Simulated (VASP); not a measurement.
Wanted: the native input for a VASP 6.6.1 run.

- Task: band structure
- Functional: PBEsol
- Potentials or basis: VASP PAW PBE potentials, release 64 (Mn_pv, Pt)
- Cutoff: 350 eV
- k mesh: 12 × 12 × 12
- Occupations: gaussian, width 0.1 eV
- Spin: collinear spin, ferromagnetic start
- Starting moments: [3.5, 0.0, 0.0, 0.0] μB
- Further INCAR settings: ALGO = Normal; EDIFF = 1e-07; NBANDS = 34

Crystal: MnPt3.

```
CELL_PARAMETERS angstrom
3.86856 0.00000 0.00000
0.00000 3.86856 0.00000
0.00000 0.00000 3.86856
ATOMIC_POSITIONS crystal
Mn 0.00000 0.00000 0.00000
Pt 0.00000 0.50000 0.50000
Pt 0.50000 0.00000 0.50000
Pt 0.50000 0.50000 0.00000
```

The input as run:

POSCAR

```
MnPt3                                   
1.0
    3.8685597822      0.0000000000     -0.0000000000
    0.0000000000      3.8685597822      0.0000000000
    0.0000000000      0.0000000000      3.8685597822
  Mn              Pt            
     1     3
Direct
     0.0000000000000000    0.0000000000000000    0.0000000000000000
     0.0000000000000000    0.5000000000000000    0.5000000000000000
     0.5000000000000000    0.0000000000000000    0.5000000000000000
     0.5000000000000000    0.5000000000000000    0.0000000000000000
```

INCAR.step1

```
SYSTEM = MnPt3
ALGO = Normal
EDIFF = 1E-7
ENCUT = 350
GGA = PS
ISIF = 2
ISMEAR = 0
ISPIN = 2
LASPH = .TRUE.
LCHARG = .TRUE.
LMAXMIX = 4
LORBIT = 11
LREAL = .FALSE.
LWAVE = .FALSE.
MAGMOM = 3.5 0 0 0
NBANDS = 34
NELM = 150
PREC = Accurate
SIGMA = 0.1
```

KPOINTS.step1

```
k-points
0
G
  12 12 12
  0 0 0
```

INCAR.step2

```
SYSTEM = MnPt3
ALGO = Normal
EDIFF = 1E-7
ENCUT = 350
GGA = PS
ICHARG = 11
ISIF = 2
ISMEAR = 0
ISPIN = 2
LASPH = .TRUE.
LCHARG = .FALSE.
LMAXMIX = 4
LORBIT = 11
LREAL = .FALSE.
LWAVE = .FALSE.
MAGMOM = 3.5 0 0 0
NBANDS = 34
NELM = 150
PREC = Accurate
SIGMA = 0.05
```

KPOINTS.step2

```
path GXMGRX,MR
10
line-mode
reciprocal
 0.0000000000  0.0000000000  0.0000000000  G
 0.0000000000  0.5000000000  0.0000000000  X

 0.0000000000  0.5000000000  0.0000000000  X
 0.5000000000  0.5000000000  0.0000000000  M

 0.5000000000  0.5000000000  0.0000000000  M
 0.0000000000  0.0000000000  0.0000000000  G

 0.0000000000  0.0000000000  0.0000000000  G
 0.5000000000  0.5000000000  0.5000000000  R

 0.5000000000  0.5000000000  0.5000000000  R
 0.0000000000  0.5000000000  0.0000000000  X

 0.5000000000  0.5000000000  0.0000000000  M
 0.5000000000  0.5000000000  0.5000000000  R
```

Potentials or basis: VASP PAW PBE potentials, release 64 (Mn_pv, Pt).

Launch:

```console
$ cat potpaw_PBE.64/Mn_pv/POTCAR potpaw_PBE.64/Pt/POTCAR > POTCAR
$ cp INCAR.step1 INCAR
$ cp KPOINTS.step1 KPOINTS
$ mpirun -np 1 vasp_std > vasp.out
$ cp INCAR.step2 INCAR
$ cp KPOINTS.step2 KPOINTS
$ mpirun -np 1 vasp_std > vasp.out
```

Results of the run:

* Band gap along the path: none (metal or under the smearing width)
* Net moment: 4.18 μB per cell

Caveat: the log is that of the step along the path at fixed density, whose energy, stress, charges and moments have no meaning; spin-orbit coupling is left out, which moves the levels of the heavy elements.

Wall time 78 s on 1 thread of Intel(R) Xeon(R) 6975P-C (Granite Rapids), with other jobs on the host, peak memory 0.25 GiB.
